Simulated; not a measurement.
## From the elastic tensor of ScAg at 10 GPa (stress–strain coefficients) to moduli and sound speeds

These are results of DFT PBE, scalar-relativistic, plane waves, PAW, not measurements. Cutoff 420 eV, 12×12×12 k-points (Γ-centred), Fermi-Dirac smearing of 0.15 eV. No spin polarisation.

Symmetry: Pm-3m, No. 221, cubic system. The conventional cell has a = 3.327 Å, b = 3.327 Å, c = 3.327 Å, α = 90.00°, β = 90.00°, γ = 90.00°. Sc (site symmetry m-3m) is surrounded by 8 Ag at 2.88 Å. Ag (site symmetry m-3m) is surrounded by 8 Sc at 2.88 Å.

In a metal, frequencies and elastic constants depend on the k mesh and the smearing, soft modes and shear constants most. Other phases may be more stable at this pressure.

Relaxed-ion constants (GPa, on the Cartesian axes of the calculation):
```
147.8 110.0 110.0   0.0   0.0   0.0
110.0 147.8 110.0   0.0   0.0   0.0
110.0 110.0 147.8   0.0   0.0   0.0
  0.0   0.0   0.0  58.4   0.0   0.0
  0.0   0.0   0.0   0.0  58.4   0.0
  0.0   0.0   0.0   0.0   0.0  58.4
```

Density 6.889 g/cm³; 2 atoms in 36.84 Å³.

The values that follow are for a polycrystal of randomly turned grains, by Hill's mean where one number stands. In a crystal this anisotropic the Voigt and Reuss bounds lie far apart, so Hill's mean and the sound speeds and Debye temperature from it are rough.

With S = C⁻¹: B_V = (C11+C22+C33+2(C12+C13+C23))/9, G_V = (C11+C22+C33−C12−C13−C23+3(C44+C55+C66))/15, 1/B_R = S11+S22+S33+2(S12+S13+S23), 15/G_R = 4(S11+S22+S33−S12−S13−S23)+3(S44+S55+S66); Hill is their mean. Then v_l = √((B+4G/3)/ρ), v_t = √(G/ρ), v_m = [(2/v_t³+1/v_l³)/3]^(−1/3) and Θ = (ħ/k_B)·v_m·(6π²n/V)^(1/3) for n atoms in the volume V; E = 9BG/(3B+G), ν = (3B−2G)/(2(3B+G)) and A^U = 5G_V/G_R + B_V/B_R − 6.

* Bulk modulus, Voigt / Reuss / Hill: 122.6 / 122.6 / 122.6 GPa
* Shear modulus, Voigt / Reuss / Hill: 42.6 / 31.8 / 37.2 GPa
* Young's modulus: 101 GPa
* Poisson ratio: 0.362
* Pugh ratio B/G: 3.30
* Universal anisotropy index: 1.70
* Longitudinal and transverse sound speeds: 5000 and 2324 m/s
* Debye temperature from the mean sound speed: 295 K

Time and hardware: the PBE elastic-constant run behind this (2 atoms in its input) took 62 s of wall time on one thread (processor not recorded). The program was a development build.
